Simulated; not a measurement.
Sb: the effect of target pressure

Sb:

```
CELL_PARAMETERS angstrom
3.16000 0.00000 0.00000
0.00000 3.16000 0.00000
0.00000 0.00000 3.16000
ATOMIC_POSITIONS crystal
Sb 0.00000 0.00000 0.00000
```

This isn't the form of Sb at room conditions, which is rhombohedral.

Alike in all runs:

```yaml
Program: an electronic-structure code
Task: relaxation of cell and atoms
Functional: PBEsol
Potentials_or_basis: all-electron LAPW, scalar-relativistic
Basis_error_allowed: 0.001 eV/atom
k_mesh: 8 × 8 × 8
Occupations: fermi-dirac, width 0.05 eV
Spin: no spin polarisation
```

Each run relaxes the cell or the atoms first.

```csv
target pressure,relaxed volume (Å³/atom)
0 GPa,28.90
5 GPa,26.99
10 GPa,?
20 GPa,23.43
30 GPa,22.00
```

Question: What does the run with target pressure 10 GPa give?

Answer: Relaxed volume 25.47 Å³/atom.

Worked out: In Murnaghan's law V^(-B') rises as a straight line in P. The other rows fit best with B' = 3.7, V0 = 28.90 Å³/atom and B0 = 63 GPa, which gives 25.53 Å³/atom at 10 GPa, against the run's 25.47.

Caveats: the volume moved by over 15 % (some runs).

Timing: 5 timed runs behind this (PBEsol cell relaxation) needed 8.6 to 12 s of wall time each (median 11 s), on one thread of Arm Neoverse V1. Launch command: `dft run input.yaml --threads 1 --pin off --max-ram 3072MiB --backend cpu --events-out ev --progress --plain --runs-dir out`. The hosts were shared with other jobs. The program was a development build.
